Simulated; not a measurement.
YS:

```
Y S
1.0
     0.00000    2.74365    2.74365
     2.74365    0.00000    2.74365
     2.74365    2.74365    0.00000
Y S
1 1
Direct
  0.50000 0.50000 0.50000
  0.00000 0.00000 0.00000
```

Base run:

* Program: an electronic-structure code
* Functional: BLYP
* Potentials or basis: built-in PAW
* Cutoff: 420 eV
* Density cutoff: 1680 eV
* k mesh: 8 × 8 × 8
* Occupations: fermi-dirac, width 0.1 eV
* Spin: no spin polarisation

Its results: band gap on the k mesh none (metal or under the smearing width); pressure 7.1 GPa.

Q: The run is repeated on the same cell with these changes: functional from BLYP to PBEsol; occupations from fermi-dirac, width 0.1 eV to fermi-dirac, width 0.05 eV. What comes out?

A: Band gap on the k mesh none (metal or under the smearing width); pressure -1.4 GPa.

Caveats: the PAW data sets come from PBE, with cores solved anew for the run's functional, which leaves a small shift of forces and pressure; the potentials were made for another functional, which shifts forces and pressure (some runs).

Not every run made on this cell is shown here.

Of two timed runs behind this (inputs of 2 atoms), the shorter took 2 s of wall time and the longer 2.4 s, on 1 to 2 threads of Arm Neoverse V1 or Intel Xeon at 2.3 GHz. Of these: PBEsol band structure, 2.4 s on 2 threads. The hosts were shared, and the program was a development build.
